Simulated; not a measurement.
Rough cost of magnetic runs on NaGdSe2 (R-3m), 2 threads of AMD EPYC 9R45 96-Core Processor (Zen 5), on a shared host.

```
CELL_PARAMETERS angstrom
2.08535 1.20398 6.91235
-2.08535 1.20398 6.91235
0.00000 -2.40796 6.91235
ATOMIC_POSITIONS crystal
Na 0.50000 0.50000 0.50000
Gd 0.00000 0.00000 0.00000
Se 0.74453 0.74453 0.74453
Se 0.25547 0.25547 0.25547
```

```
                                             run  functional, mesh  k points solved  bands  iterations  wall time (s)  peak memory (GiB)
                     LAPW: volume scaled by 1.18        PBE, 6×6×6               32     59          11             15               0.86
                       PAW: volume scaled by 0.8        PBE, 6×6×6               32     40          11            3.4               0.66
                      PAW: volume scaled by 1.18        PBE, 6×6×6               32     40          14            5.4               0.71
PAW: volume scaled by 0.95, no spin polarisation        PBE, 6×6×6               32     36          26            2.9               0.59
                      PAW: volume scaled by 0.72        PBE, 6×6×6               32     40          11            3.1               0.64
PAW: volume scaled by 0.72, no spin polarisation        PBE, 6×6×6               32     36          37            5.4               0.58
                       PAW: volume scaled by 1.1        PBE, 6×6×6               32     40          13            4.3               0.69
 PAW: volume scaled by 1.1, no spin polarisation        PBE, 6×6×6               32     36          45              4                0.6
                      PAW: volume scaled by 0.95        PBE, 6×6×6               32     40          11            3.8               0.68
```

(1) Roughly how much dearer is an iteration by LAPW than by PAW among the runs with the first row's mesh and spin treatment (collinear)?

Runs with the default search for lower states can spend part of their time in further cycles.

Without U a semilocal functional puts the f levels too near the Fermi level, which can change moments and the order of magnetic states; site and cell moments are spin moments. Under strong compression frozen cores are worth checking against an all-electron run. Spin–orbit coupling is left out although heavy atoms are present. With open f shells a run can end in a state that isn't the lowest. The state reached may lie above the lowest one, so it isn't offered as the ground state.

## Answers

(1) About 4 times (medians of wall time over iterations; times from a shared host are rough).
